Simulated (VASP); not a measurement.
# HCl (I4/mmm) in VASP: notebook

The runs below take HCl through single point, with HSE06, PBE.

Everything below comes from runs of VASP 6.6.1. Logs are shortened: lines on timing, memory, paths and dates and some standing lists are left out, and cuts for length are marked.

### Step 1. Starting point

The structure is tetragonal, space group I4/mmm (No. 139). Conventional cell: a = 4.820 Å, b = 4.820 Å, c = 3.061 Å, α = 90.00°, β = 90.00°, γ = 90.00°. Around H (site symmetry 4/mmm) lie 2 Cl at 1.53 Å. Cl (site symmetry 4/mmm) has 2 H at 1.53 Å as nearest neighbours.

### Step 2. Single point, HSE06

Contents of POSCAR:

```
HCl
1.0
    0.0000000000      3.4081898358      3.4083410983
    1.5304107753      0.0000000000      3.4083410983
    1.5304107753      3.4081898358      0.0000000000
H Cl
1 1
Direct
    0.0000000000      0.0000000000      0.0000000000
    0.5000000000      0.5000000000      0.5000000000
```

Contents of INCAR.step1:

```
SYSTEM = HCl
PREC     = Accurate       ! precision mode
ENCUT    = 520            ! plane-wave cutoff, eV
EDIFF    = 1E-5           ! SCF threshold, eV
ISMEAR   = 0              ! smearing method
SIGMA    = 0.01           ! smearing width, eV
LREAL    = .False.        ! projectors in reciprocal space
LASPH    = .True.         ! aspherical terms in the spheres
NELM     = 80             ! most SCF steps
ALGO     = Normal         ! electronic algorithm
ISIF     = 2              ! what is computed and relaxed
LWAVE    = .True.         ! write WAVECAR
LCHARG   = .False.        ! write CHGCAR
NBANDS   = 11             ! bands
GGA      = PE             ! functional
```

Contents of INCAR.step2:

```
SYSTEM = HCl
PREC     = Accurate       ! precision mode
ENCUT    = 520            ! plane-wave cutoff, eV
EDIFF    = 1E-6           ! SCF threshold, eV
ISMEAR   = 0              ! smearing method
SIGMA    = 0.01           ! smearing width, eV
LREAL    = .False.        ! projectors in reciprocal space
LASPH    = .True.         ! aspherical terms in the spheres
NELM     = 80             ! most SCF steps
ALGO     = Normal         ! electronic algorithm
ISIF     = 2              ! what is computed and relaxed
LWAVE    = .False.        ! write WAVECAR
LCHARG   = .False.        ! write CHGCAR
GGA      = PE             ! functional
LHFCALC  = .True.         ! exact exchange
HFSCREEN = 0.2079         ! screening, 1/A
PRECFOCK = Normal       
NBANDS   = 11             ! bands
ISTART   = 1
```

Contents of KPOINTS:

```
regular mesh
0
Gamma
  4 4 4
  0 0 0
```

Potentials or basis: VASP PAW PBE potentials, release 64 (H, Cl).

Started as:

```sh
$ cat potpaw_PBE.64/H/POTCAR potpaw_PBE.64/Cl/POTCAR > POTCAR
$ cp INCAR.step1 INCAR
$ mpirun -np 1 vasp_std > vasp.out
$ cp INCAR.step2 INCAR
$ mpirun -np 1 vasp_std > vasp.out
```

OUTCAR:

```text
SYSTEM = HCl
   PREC = Accurate
   ENCUT = 520
   EDIFF = 1E-6
   ISMEAR = 0
   LREAL = .False.
   LASPH = .True.
   NELM = 80
   ISIF = 2
   GGA = PE
   LHFCALC = .True.
   HFSCREEN = 0.2079
   PRECFOCK = Normal
   ISTART = 1

 ion  position               nearest neighbor table
   1  0.000  0.000  0.000-   2 1.53   2 1.53
   2  0.500  0.500  0.500-   1 1.53   1 1.53

  LATTYP: Found a face centered orthorhombic cell.
 ALAT       =     3.0608215506
 B/A-ratio  =     2.2269771559
 C/A-ratio  =     2.2270759938

  Lattice vectors:

 A1 = (   0.0000000000,   3.4081898358,   3.4083410983)
 A2 = (   1.5304107753,   0.0000000000,   3.4083410983)
 A3 = (   1.5304107753,   3.4081898358,   0.0000000000)

Analysis of symmetry for initial positions (statically):
=====================================================================
 Subroutine PRICEL returns:
 Original cell was already a primitive cell.

 Routine SETGRP: Setting up the symmetry group for a
 face centered orthorhombic supercell.

 Subroutine GETGRP returns: Found  8 space group operations
 (whereof  8 operations were pure point group operations)
 out of a pool of  8 trial point group operations.

The static configuration has the point symmetry D_2h.

Analysis of symmetry for dynamics (positions and initial velocities):
=====================================================================
 Subroutine PRICEL returns:
 Original cell was already a primitive cell.

 Routine SETGRP: Setting up the symmetry group for a
 face centered orthorhombic supercell.

 Subroutine GETGRP returns: Found  8 space group operations
 (whereof  8 operations were pure point group operations)
 out of a pool of  8 trial point group operations.

The dynamic configuration has the point symmetry D_2h.

 Subroutine INISYM returns: Found  8 space group operations
 (whereof  8 operations are pure point group operations),
 and found     1 'primitive' translations

----------------------------------------------------------------------------------------

                                     Primitive cell

  volume of cell :      35.5553

  direct lattice vectors                    reciprocal lattice vectors
     0.000000000  3.408189836  3.408341098    -0.326709670  0.146705443  0.146698932
     1.530410775  0.000000000  3.408341098     0.326709670 -0.146705443  0.146698932
     1.530410775  3.408189836  0.000000000     0.326709670  0.146705443 -0.146698932

  length of vectors
     4.820015249  3.736167312  3.736029322     0.387017148  0.387017148  0.387017148

  position of ions in fractional coordinates (direct lattice)
     0.000000000  0.000000000  0.000000000
     0.500000000  0.500000000  0.500000000

  ion indices of the primitive-cell ions
   primitive index   ion index
                 1           1
                 2           2

----------------------------------------------------------------------------------------

 KPOINTS: regular mesh

Automatic generation of k-mesh.
 Grid dimensions read from file:
 generate k-points for:    4    4    4

 Generating k-lattice:

  Cartesian coordinates                     Fractional coordinates (reciprocal lattice)
    -0.081677418  0.036676361  0.036674733     0.250000000  0.000000000  0.000000000
     0.081677418 -0.036676361  0.036674733     0.000000000  0.250000000  0.000000000
     0.081677418  0.036676361 -0.036674733    -0.000000000 -0.000000000  0.250000000

  Length of vectors
     0.096754287  0.096754287  0.096754287

  Shift w.r.t. Gamma in fractional coordinates (k-lattice)
     0.000000000  0.000000000  0.000000000

 Subroutine IBZKPT returns following result:
 ===========================================

 Found     18 irreducible k-points:

 Following reciprocal coordinates:
            Coordinates               Weight
  0.000000  0.000000  0.000000      1.000000
  0.250000  0.000000  0.000000      8.000000
  0.500000  0.000000  0.000000      4.000000
  0.250000  0.250000  0.000000      2.000000
  0.500000  0.250000  0.000000      8.000000
 -0.250000  0.250000 -0.000000      4.000000
[... 10 lines left out ...]
 -0.250000  0.250000  0.500000      2.000000
  0.000000  0.500000  0.500000      1.000000
   k-points           NKPTS =     18   k-points in BZ     NKDIM =     64   number of bands    NBANDS=     11
   number of dos      NEDOS =    301   number of ions     NIONS =      2
   total plane-waves  NPLWV =  28224
   dimension x,y,z NGX =    36 NGY =   28 NGZ =   28
   dimension x,y,z NGXF=    72 NGYF=   56 NGZF=   56
   ions per type =               1   1
   NGX,Y,Z   is equivalent  to a cutoff of  12.42, 12.46, 12.46 a.u.
   NGXF,Y,Z  is equivalent  to a cutoff of  24.83, 24.92, 24.92 a.u.
 SYSTEM =  HCl
   PREC   = accura    normal or accurate (medium, high low for compatibility)
   ISTART =      1    job   : 0-new  1-cont  2-samecut
   ICHARG =      0    charge: 1-file 2-atom 10-const
   ISPIN  =      1    spin polarized calculation?
   LNONCOLLINEAR =      F non collinear calculations
   LSORBIT =      F    spin-orbit coupling
   LASPH  =      T    aspherical Exc in radial PAW
   ENCUT  =  520.0 eV  38.22 Ry    6.18 a.u.   8.96  6.95  6.95*2*pi/ulx,y,z
   NELM   =     80;   NELMIN=  2; NELMDL=  0     # of ELM steps
   EDIFF  = 0.1E-05   stopping-criterion for ELM
   LREAL  =      F    real-space projection
   EDIFFG = 0.1E-04   stopping-criterion for IOM
   NSW    =      0    number of steps for IOM
   IBRION =     -1    ionic relax: 0-MD 1-quasi-New 2-CG
   NFREE  =      0    steps in history (QN), initial steepest desc. (CG)
   ISIF   =      2    stress and relaxation
   ISYM   =      3    0-nonsym 1-usesym 2-fastsym
   POTIM  = 0.5000    time-step for ionic-motion
   TEBEG  =    0.0;   TEEND  =   0.0 temperature during run
   PSTRESS=    0.0 pullay stress
   NELECT =       8.0000    total number of electrons
   NUPDOWN=      -1.0000    fix difference up-down
   EMIN   =  10.00;   EMAX   =-10.00  energy-range for DOS
   EFERMI =   0.00;   METHOD = LEGACY
   ISMEAR =     0;   SIGMA  =   0.01  broadening in eV -4-tet -1-fermi 0-gaus
   EFERMI_NEDOS =   21; number of points for ismear=-14 and -15
   IALGO  =     38    algorithm
   IMIX   =      1    mixing-type and parameters
     AMIX     =   0.40;   BMIX     =  1.00
     AMIX_MAG =   1.60;   BMIX_MAG =  1.00
  volume/ion in A,a.u.               =      17.78       119.97
  Fermi-wavevector in a.u.,A,eV,Ry     =   0.995718  1.881635 13.489567  0.991455
  Thomas-Fermi vector in A             =   2.127758
   LORBIT       =      0    0 simple, 1 ext, 2 COOP (PROOUT), +10 PAW based schemes
   GGA     = PE    functional components
   LHFCALC =     T    Hartree Fock is set to
   PRECFOCK=normal    Normal, Fast or Accurate (Low or Medium for compatibility)
   ENCUT4O =  -1.0   cutoff for four orbital integrals eV
   NKREDX  =     1    reduce k-point grid by
   NKREDY  =     1    reduce k-point grid by
   NKREDZ  =     1    reduce k-point grid by
   AEXX    =    0.2500 exact exchange contribution
   HFSCREEN=    0.2079 screening length (either q_TF or 0.3 A-1)
   HFSCREENC=   0.2079 screening length for correlation (either q_TF or 0.3 A-1)
   ENCUTFOCK=  -1.0 apply spherical cutoff to Coloumb kernel
   IVDW    =     0    specifies the selected vdW correction
   LEPSILON=     F    determine dielectric tensor
   LRPA    =     F    only Hartree local field effects (RPA)
 non-spin polarized calculation
 Gauss-broadening in eV      SIGMA  =   0.01
  energy-cutoff  :      520.00
  volume of cell :       35.56
 maximum number of plane-waves:       972
  NGX = 28; NGY = 24; NGZ = 24

 number of electron       8.0000000 magnetization

 Free energy of the ion-electron system (eV)
  ---------------------------------------------------
  ext. energy  EPLUGINS =         0.00000000
  ---------------------------------------------------
  free energy    TOTEN  =        -6.73752612 eV

  energy without entropy =       -6.73752612  energy(sigma->0) =       -6.73752612

 E-fermi :  -3.0045     XC(G=0):  -6.2863

 val. band max:       -3.0473249855   @ k =   0.5000   0.5000   0.0000
 cond. band min:       0.9707941402   @ k =   0.0000   0.5000   0.5000
 fundamental gap:      4.0181191257
 Fermi energy:        -3.0044696848

 k-point     1 :       0.0000    0.0000    0.0000
  band No.  band energies     occupation
      1     -18.8825      2.00000
      2      -3.2470      2.00000
      3      -3.2468      2.00000
      4      -3.0838      2.00000
      5       1.5180      0.00000
      6       5.5463      0.00000
      7       9.6181      0.00000
      8      15.3596      0.00000
      9      15.3599      0.00000
     10      16.4402      0.00000
     11      16.7358      0.00000

 k-point     2 :       0.2500    0.0000    0.0000
  band No.  band energies     occupation
      1     -18.0626      2.00000
      2      -7.7402      2.00000
      3      -3.3301      2.00000
      4      -3.2442      2.00000
      5       6.7826      0.00000
      6       7.9627      0.00000
      7       9.7567      0.00000
      8      11.0763      0.00000
      9      12.4656      0.00000
     10      14.8352      0.00000
     11      17.4262      0.00000

 k-point     3 :       0.5000    0.0000    0.0000
  band No.  band energies     occupation
      1     -16.8255      2.00000
      2     -10.8311      2.00000
      3      -3.3162      2.00000
      4      -3.2081      2.00000
      5       6.9373      0.00000
      6       8.1253      0.00000
      7      12.2376      0.00000
      8      13.6914      0.00000
      9      14.7195      0.00000
     10      15.9085      0.00000
     11      16.3243      0.00000
[... 183 lines left out ...]
 k-point    17 :      -0.2500    0.2500    0.5000
  band No.  band energies     occupation
      1     -18.5070      2.00000
      2      -5.0616      2.00000
      3      -4.0018      2.00000
      4      -3.3174      2.00000
      5       1.1139      0.00000
      6       7.9742      0.00000
      7      11.0722      0.00000
      8      13.8194      0.00000
      9      15.7372      0.00000
     10      17.9086      0.00000
     11      18.7665      0.00000

 k-point    18 :       0.0000    0.5000    0.5000
  band No.  band energies     occupation
      1     -18.3870      2.00000
      2      -4.8096      2.00000
      3      -4.8094      2.00000
      4      -3.3985      2.00000
      5       0.9708      0.00000
      6       6.5971      0.00000
      7      14.0648      0.00000
      8      14.0653      0.00000
      9      17.7303      0.00000
     10      17.7307      0.00000
     11      18.4147      0.00000

------------------------ aborting loop because EDIFF is reached ----------------------------------------

  FORCE on cell =-STRESS in cart. coord.  units (eV):
  Direction    XX          YY          ZZ          XY          YZ          ZX
  --------------------------------------------------------------------------------------
  -------------------------------------------------------------------------------------
  Total        0.2293231      0.2881715      0.2880749      0.0000000      0.0000000      0.0000000
  in kB       10.3336439     12.9854430     12.9810911      0.0000000      0.0000000      0.0000000
  external PRESSURE =      12.1000593 kB  Pullay stress =       0.0000000 kB

 VOLUME and BASIS-vectors are now :
 -----------------------------------------------------------------------------
  energy-cutoff  :      520.00
  volume of cell :       35.56
      direct lattice vectors                 reciprocal lattice vectors
     0.000000000  3.408189836  3.408341098    -0.326709670  0.146705443  0.146698932
     1.530410775  0.000000000  3.408341098     0.326709670 -0.146705443  0.146698932
     1.530410775  3.408189836  0.000000000     0.326709670  0.146705443 -0.146698932

 POSITION                                       TOTAL-FORCE (eV/Angst)
 -----------------------------------------------------------------------------------
      0.00000      0.00000      0.00000        -0.000000      0.000000      0.000000
      1.53041      3.40819      3.40834         0.000000      0.000000      0.000000
 -----------------------------------------------------------------------------------
    total drift:                                0.000000      0.000000      0.000000

  FREE ENERGIE OF THE ION-ELECTRON SYSTEM (eV)
  ---------------------------------------------------
  free  energy   TOTEN  =        -6.7375261168 eV

  energy  without entropy=       -6.7375261168  energy(sigma->0) =       -6.73752612
```

Wall time 2.1 min (1 thread of Intel Xeon 6975P-C (Granite Rapids), shared host); peak memory 0.26 GiB.

Results:

| Property | Result |
| --- | --- |
| Free energy | -6.7375 eV |
| Pressure | 1.2 GPa |
| Band gap on the k mesh | 4.02 eV, indirect (least direct gap 4.31 eV) |

Caveat: the k mesh is coarse (spacing up to 0.61 Å⁻¹), so the values aren't converged, least of all with exact exchange; the PAW data sets were made with another functional, which shifts forces and pressure a little.

### Step 3. Single point, PBE

Contents of INCAR:

```
SYSTEM = HCl
  PREC = Accurate
  ENCUT = 520
  EDIFF = 1E-7
  ISMEAR = 0
  SIGMA = 0.01
  LREAL = .False.
  LASPH = .True.
  NELM = 100
  ALGO = Normal
  ISIF = 2
  LWAVE = .False.
  LCHARG = .False.
  GGA = PE
  NBANDS = 11
```

Contents of KPOINTS:

```
Automatic mesh
0
Gamma
  6 6 6
  0 0 0
```

POSCAR is that of step 2.

Potentials or basis: VASP PAW PBE potentials, release 64 (H, Cl).

Started as:

```sh
$ cat potpaw_PBE.64/H/POTCAR potpaw_PBE.64/Cl/POTCAR > POTCAR
$ mpirun -np 1 vasp_std > vasp.out
```

Run time: 8.6 s. Hardware: 1 thread of Intel Xeon 6975P-C (Granite Rapids), shared host; peak memory 0.16 GiB.

The run converged. Its results:

```yaml
Free_energy: -5.5326 eV
Pressure: 1.6 GPa
Band_gap_on_the_k_mesh: 2.56 eV, indirect (least direct gap 2.90 eV)
```

Stress tensor (GPa, compression positive):
```
1.77 0.00 0.00
0.00 1.49 0.00
0.00 0.00 1.49
```

Levels at points of the mesh, in eV from the valence-band top:
```tsv
k point	band 1	band 2	band 3	band 4	band 5	band 6	band 7	band 8	band 9
(0.00, 0.00, 0.00)	-14.69	-0.41	-0.26	-0.26	3.06	7.17	11.09	16.46	16.46
(0.50, 0.00, 0.00)	-12.79	-7.50	-0.33	-0.23	8.51	9.62	13.69	14.99	15.35
(0.50, 0.50, 0.00)	-14.45	-2.17	-0.54	-0.08	2.82	10.37	11.62	14.26	15.77
(0.50, 0.00, 0.50)	-14.45	-2.17	-0.54	-0.08	2.82	10.37	11.62	14.26	15.77
(0.00, 0.50, 0.50)	-14.23	-1.71	-1.71	-0.69	2.56	8.27	15.32	15.32	18.64
```

A k mesh can miss the band edges. Expect the measured gap to be larger: semilocal functionals such as PBE lack the derivative discontinuity.

(Continued in part 2 of 2.)
